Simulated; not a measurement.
# TeRh: properties at the relaxed cell

An exercise on one series of results from a longer session: the logs are not shown, and one member is left open.

Method: DFT r2SCAN, scalar-relativistic, plane waves, PAW.

1 further run of the same task is left out (set aside as unsound or not needed).

### The structure to begin with

Symmetry: P6_3/mmc, No. 194, hexagonal system. The conventional cell has a = 4.020 Å, b = 4.020 Å, c = 5.709 Å, α = 90.00°, β = 90.00°, γ = 120.00°. Te (site symmetry -6m2) has 6 Rh at 2.72 Å in its first shell of neighbours. Rh (site symmetry -3m) is surrounded by 6 Te at 2.72 Å and 2 Rh at 2.85 Å.

Coordinates:

```
CELL_PARAMETERS angstrom
4.02032 0.00000 0.00000
-2.01016 3.48170 0.00000
0.00000 0.00000 5.70919
ATOMIC_POSITIONS crystal
Te 0.33333 0.66667 0.25000
Te 0.66667 0.33333 0.75000
Rh 0.00000 0.00000 0.00000
Rh 0.00000 0.00000 0.50000
```

This cell was relaxed beforehand with the same method: volume 19.98 Å³/atom, gap on the mesh none (metal).

The first run:

File input.yaml:

```yaml
crystal:
  lattice:
    - [4.0203172431, 0.0, 0.0]
    - [-2.0101586215, 3.4816968638, 0.0]
    - [0.0, 0.0, 5.7091871913]
  atoms:
    - { symbol: Te, position: [0.3333333333, 0.6666666667, 0.25] }
    - { symbol: Te, position: [0.6666666667, 0.3333333333, 0.75] }
    - { symbol: Rh, position: [0.0, 0.0, 0.0] }
    - { symbol: Rh, position: [0.0, 0.0, 0.5] }
basis:
  ecutwfc: 500
kpoints:
  mp_grid: { grid: [12, 12, 8] }
  band_path:
    path:
      - [[0.0, 0.0, 0.0], [0.5, 0.0, 0.0], [0.33333333, 0.33333333, 0.0], [0.0, 0.0, 0.0], [0.0, 0.0, 0.5], [0.5, 0.0, 0.5], [0.33333333, 0.33333333, 0.5], [0.0, 0.0, 0.5]]
      - [[0.5, 0.0, 0.5], [0.5, 0.0, 0.0]]
      - [[0.33333333, 0.33333333, 0.5], [0.33333333, 0.33333333, 0.0]]
    npoints: 14
hamiltonian:
  xc: r2scan
scf:
  occupations: { method: gaussian, width: 0.1 }
  n_extra_bands: 10
output:
  forces: true
  stress: true
  eigenvalues: true
  populations: true
  dos: { projected: true, de: 0.02, nscf_kmesh: { grid: [18, 18, 12] } }
  bader: true
  write_density: true
  write_potential: true
  elf: true
  volumetric_format: npy
```

On the command line:

```sh
> dft run input.yaml --threads 1 --pin off --max-ram 2560MiB --backend cpu --events-out ev --progress --plain --runs-dir out
```

Among the steps run: Bands, states and charges; The cell as listed, for comparison; Volume × 0.97; Volume × 1.03; Volume × 0.94; Volume × 1.06; Point at V/V0 = 0.91; Point at V/V0 = 1.10; The cell scaled to 0.88 of its volume.

One of the session's tables, all rows but one given; the rest of the session is left out.

It belongs to the step «Equation of state». 

```
volume (Å³/atom)  energy above the lowest point (meV/atom)  pressure (GPa)
          17.581                                     155.4           23.72
          18.181                                      81.6           16.07
          18.780                                      33.9            9.70
          19.379                                       7.9            4.41
          19.979                                       0.0            0.00
          20.578                                       7.2           -3.67
          21.177                                         ?               ?
          21.976                                      69.0           -9.99
```

Q: Estimate the row for volume (Å³/atom) = 21.177 from the others.

Worked estimate for «energy above the lowest point (meV/atom)». A straight line through the neighbours (20.578, 7.2) and (21.976, 69.0) gives 7.2 + (69.0 − 7.2) × (21.177 − 20.578) / (21.976 − 20.578) = 33.7; a parabola fitted to 3 rows on both sides gives 26.0.

As computed: energy above the lowest point (meV/atom): 26.9; pressure (GPa): -6.72. In «energy above the lowest point (meV/atom)» the line misses by +6.8 and the parabola by -0.9.

Wall times with 4 atoms in the input, where recorded: r2SCAN fixed-volume relaxation (7 runs), 81 s to 1.9 min each; r2SCAN single point (2 runs), 52 s to 2.9 min each; r2SCAN cell relaxation, 3.9 min. They ran on one thread of Arm Neoverse V1. The times give a sense of scale, and aren't a controlled comparison. The hosts were shared, and the program was a development build.
